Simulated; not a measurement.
## GaP under changes of volume

One of the cells (20.236 Å³/atom); the others are scaled copies at fixed shape and fractional positions:

```
Ga P
1.0
     3.84172    0.00000    0.00000
    -1.92086    3.32703    0.00000
     0.00000    0.00000    6.33293
Ga P
2 2
Direct
  0.33333 0.66667 0.00005
  0.66667 0.33333 0.50005
  0.33333 0.66667 0.37395
  0.66667 0.33333 0.87395
```

Measurements of this composition are mostly on another form, of space group No. 216.

```yaml
Program: an electronic-structure code
Functional: BLYP
Dispersion: D3(BJ)
Potentials_or_basis: built-in PAW
Cutoff: "420 eV (not typed: the program's choice for these potentials)"
k_mesh: 8 × 8 × 4
Occupations: fermi-dirac, width 0.05 eV
Spin: no spin polarisation
```

```csv
volume (Å³/atom),energy over the lowest point (meV/atom),pressure (GPa),gap on the mesh (eV),largest force (eV/Å)
19.022,?,?,?,?
19.427,9.10,3.7,1.49,0.037
19.831,2.27,1.8,1.43,0.029
20.236,0.00,0.1,1.38,0.022
20.641,1.82,-1.5,1.33,0.015
21.046,7.30,-2.8,1.28,0.009
21.450,16.04,-4.1,1.22,0.003
```

Q: What does the run at 19.022 Å³/atom give?

A: Energy over the lowest point 21.04 meV/atom; pressure 5.8 GPa; gap on the mesh 1.55 eV; largest force 0.046 eV/Å.

Worked out: A Birch-Murnaghan fit of order 3 (a polynomial in V^(-2/3)) to the other rows has its minimum at 20.25 Å³/atom with B0 = V·E''(V) = 81 GPa and B' = 4.6 at fixed shape and positions, which overstates the stiffness. It gives 21.05 meV/atom at 19.022 Å³/atom, against the run's 21.04, and -dE/dV = 5.8 GPa, against 5.8. A straight line through the other rows of the gap, of slope -2.67 eV per unit of ln V (its deformation potential), extrapolates to 1.55 eV, against the run's 1.55.

Energies are extrapolated to zero smearing.

Caveats: the PAW data sets come from PBE, with cores solved anew for the run's functional, which leaves a small shift of forces and pressure.

A mesh can miss the band edges. Spin-orbit coupling on Ga is left out.

Time and hardware: 7 timed runs behind this (BLYP+D3(BJ) single point; inputs of 4 atoms) took 2.5 to 3.8 s of wall time each (median 3.4 s), on 2 threads of Arm Neoverse V1. Launch command: `dft run input.yaml --threads 2 --pin off --max-ram 5120MiB --backend cpu --events-out ev --progress --plain --runs-dir out`. The hosts were shared, and the program was a development build.
